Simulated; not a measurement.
Theory: DFT PBE, scalar-relativistic, plane waves, PAW.

Plane waves to 420 eV, a k mesh through Γ of 10×10×8 on the computed 4-atom cell and Gaussian smearing (0.10 eV); no spin polarisation.

Structure with the computed forces (eV/Å) in the last three columns:

```xyz
4
Lattice="2.7712 -3.2105 0.0000 2.7712 3.2105 0.0000 0.0000 0.0000 5.3693" Properties=species:S:1:pos:R:3:forces:R:3 pbc="T T T" pressure_GPa=3.19
Hg    2.7712    1.0078    4.0270    0.0000    0.1590    0.0000
Hg    2.7712   -1.0078    1.3423    0.0000   -0.1590    0.0000
Se    2.7712   -1.8288    4.0270    0.0000   -0.0570    0.0000
Se    2.7712    1.8288    1.3423    0.0000    0.0570    0.0000
```

Stress tensor (GPa, compression positive):

```
2.90 0.00 0.00
0.00 2.56 0.00
0.00 0.00 4.10
```

Spin–orbit coupling is left out, which can shift energies with elements as heavy as these.

This form isn't the usual stable structure of the compound.

Cost: the PBE single point behind this (4 atoms in its input) took 15 s of wall time on one thread (processor not recorded). The program was a development build.
